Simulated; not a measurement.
**TiNb: what symmetry allows forces and stress to be**

```yaml
crystal:
  lattice:
    - [1.71815, -2.39120, -0.01641]
    - [1.71815, 2.39120, -0.01641]
    - [-0.04646, 0.00000, 4.81854]
  atoms:
    - { symbol: Ti, position: [0.51461, 0.51461, 0.49224] }
    - { symbol: Nb, position: [0.98539, 0.98539, 0.00776] }
```

Method: DFT PBE, scalar-relativistic, plane waves, PAW.

Cutoff 420 eV; k points 14×14×8 on the computed 2-atom cell (Γ-centred); Gaussian smearing, width 0.10 eV; no spin polarisation.

This distorted cell has space group Cm, with 2 operations.

**Question.** Without a calculation: in which directions can each atom feel a force?

**Answer.** A force must be left unchanged by every operation that keeps its atom in place, so it lies in the space that those operations leave fixed. Atoms that the group maps onto each other feel forces of one size.
| atom | site symmetry | operations at the site | equivalent to atom | allowed force (Cartesian) |
| --- | --- | --- | --- | --- |
| Ti1 | m | 2 | 1 | in the plane normal to (0.00, 1.00, 0.00) |
| Nb2 | m | 2 | 2 | in the plane normal to (0.00, 1.00, 0.00) |

That leaves 4 independent force components of 6, tied by 2 conditions that the forces sum to zero, so 2 remain. A relaxation in this cell that keeps the symmetry moves the atoms in these directions alone.

**Question.** And the stress tensor?

**Answer.** It must be invariant under the point group, which leaves 4 independent components: yz, xy vanish.

**Question.** Do the computed values obey this?

**Answer.** Yes. Forces (eV/Å):
```
Ti1 -0.287  0.000  0.048
Nb2  0.287  0.000 -0.048
```

Stress (GPa, compression positive, xx yy zz yz xz xy): -13.33 -12.64 -12.49 0.00 0.07 0.00. The program imposes the same operations on density, forces and stress, so this confirms the analysis and is no independent test of the calculation.

Spin polarisation was left out, and a magnetic state may lie lower.

Time and hardware: the PBE single point behind this (2 atoms in its input) took 24 s on one thread (processor not recorded). The program was a development build.
